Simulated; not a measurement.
BeSe: strain and displacement

```
Be Se
1.0
     0.00000    2.53500    2.53500
     2.53500    0.00000    2.53500
     2.53500    2.53500    0.00000
Be Se
1 1
Direct
  0.00000 0.00000 0.00000
  0.75000 0.75000 0.75000
```

Atom numbers follow the list: Be1, Se2.

The cell is COD entry 9008837, as deposited and not checked against the literature; nothing was relaxed. It differs from other determinations.

All numbers below come from an electronic-structure code, DFT, PBEsol, all-electron LAPW, scalar-relativistic.

Settings: a Γ-centred 10×10×10 k mesh, Fermi–Dirac smearing of 0.03 eV, basis error target 0.5 meV/atom, no spin polarisation.

The unchanged cell is at 2.92 GPa.

Semilocal functionals give too small gaps.

x, y and z are the Cartesian axes of the cell as listed; fractional coordinates follow a strain, and an engineering shear is twice the off-diagonal strain component.

**Question.** One change gave: energy change +6 meV/atom; stress change (xx, yy, zz, yz, xz, xy) 0.15, 0.15, 0.15, 1.88, 1.88, 1.88 GPa, compression positive; change of the force on Be1 (0.130, 0.130, 0.130) eV/Å; gap on the k mesh 2.39 → 2.30 eV. Which change was it?
A. equal xy, yz and zx engineering shear strains of -3 %
B. equal xy, yz and zx engineering shear strains of +3 %
C. equal xy, yz and zx engineering shear strains of -1 %
D. equal xy, yz and zx engineering shear strains of +1 %
E. equal xy, yz and zx engineering shear strains of +2 %
F. equal xy, yz and zx engineering shear strains of -2 %

**Answer.** F. For equal xy, yz and zx engineering shear strains of -3 %: energy change +13 meV/atom; stress change (xx, yy, zz, yz, xz, xy) 0.34, 0.34, 0.34, 2.88, 2.88, 2.88 GPa, compression positive; change of the force on Be1 (0.208, 0.208, 0.208) eV/Å; gap on the k mesh 2.39 → 2.26 eV. For equal xy, yz and zx engineering shear strains of -1 %: energy change +1 meV/atom; stress change (xx, yy, zz, yz, xz, xy) 0.04, 0.04, 0.04, 0.92, 0.92, 0.92 GPa, compression positive; change of the force on Be1 (0.061, 0.061, 0.061) eV/Å; gap on the k mesh 2.39 → 2.34 eV. For equal xy, yz and zx engineering shear strains of +2 %: energy change +5 meV/atom; stress change (xx, yy, zz, yz, xz, xy) 0.14, 0.14, 0.14, -1.74, -1.74, -1.74 GPa, compression positive; change of the force on Be1 (-0.100, -0.100, -0.100) eV/Å; gap on the k mesh 2.39 → 2.33 eV. For equal xy, yz and zx engineering shear strains of +1 %: energy change +1 meV/atom; stress change (xx, yy, zz, yz, xz, xy) 0.04, 0.04, 0.04, -0.88, -0.88, -0.88 GPa, compression positive; change of the force on Be1 (-0.054, -0.054, -0.054) eV/Å; gap on the k mesh 2.39 → 2.36 eV. For equal xy, yz and zx engineering shear strains of +3 %: energy change +12 meV/atom; stress change (xx, yy, zz, yz, xz, xy) 0.31, 0.31, 0.31, -2.56, -2.56, -2.56 GPa, compression positive; change of the force on Be1 (-0.141, -0.141, -0.141) eV/Å; gap on the k mesh 2.39 → 2.29 eV.

Run times: 6 timed runs behind this (inputs of 2 atoms) needed 17 to 31 s of wall time each (median 29 s), on one thread of Arm Neoverse V1 or Arm Neoverse V2. Launch command: `dft run input.yaml --threads 1 --pin off --max-ram 3072MiB --backend cpu --events-out ev --progress --plain --runs-dir out`. The hosts were shared with other jobs. The program was a development build.
